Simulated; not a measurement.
## One structure type, several compounds

Theory: DFT, PBE, all-electron LAPW, scalar-relativistic.

All compounds have space group Fm-3m with 2 atoms in the primitive cell. V0, B0 and B0′ come from third-order Birch–Murnaghan fits to pressures at five volumes, with shape and internal coordinates held; prototypes and MP cells needn't be known phases. No run is spin-polarised.

Where a row has no spin, whether a magnetic state lies lower isn't shown here.

Semilocal functionals without a Hubbard term describe localised f shells poorly; where the shell is localised, the real material differs.

Spin–orbit coupling is left out, though it moves levels of the heavy atoms by tenths of an eV or more.

ScS: Sc 4b (0.500 0.000 0.000), S 4a (0.000 0.000 0.000); MP-relaxed cell mp-1476; 11×11×11 mesh, smearing 0.05 eV; no spin
KCl: K 4a (0.000 0.000 0.000), Cl 4b (0.500 0.000 0.000); COD 9003114, measured; 7×7×7 mesh, smearing 0.03 eV; no spin
NaCl: Na 4a (0.000 0.000 0.000), Cl 4b (0.500 0.000 0.000); COD 4320809, measured, may be off; 7×7×7 mesh, smearing 0.03 eV; no spin
YbS: Yb 4a (0.000 0.000 0.000), S 4b (0.500 0.000 0.000); rocksalt type, relaxed by us; 13×13×13 mesh, smearing 0.08 eV; no spin
LuSe: Lu 4a (0.000 0.000 0.000), Se 4b (0.500 0.000 0.000); COD 1538176, reported; 9×9×9 mesh, smearing 0.02 eV; no spin
TaN: Ta 4b (0.500 0.000 0.000), N 4a (0.000 0.000 0.000); COD 2310957, reported; 9×9×9 mesh, smearing 0.02 eV; no spin

Task: Order the compounds by bulk modulus, lowest first.
A. NaCl
B. LuSe
C. YbS
D. KCl
E. ScS
F. TaN

Result: D (16 GPa), A (24 GPa), C (62 GPa), B (81 GPa), E (99 GPa), F (328 GPa).

Cost: 35 timed runs behind this (inputs of 2 atoms) needed 3.4 to 60 s of wall time each (median 13 s), on one thread of various Arm Neoverse and Intel Xeon processors (where recorded). Launch command of the longest: `dft run input.yaml --threads 1 --pin off --max-ram 2048MiB --backend cpu --events-out ev --progress --plain --runs-dir out`. Some hosts were shared, and the program was a development build.
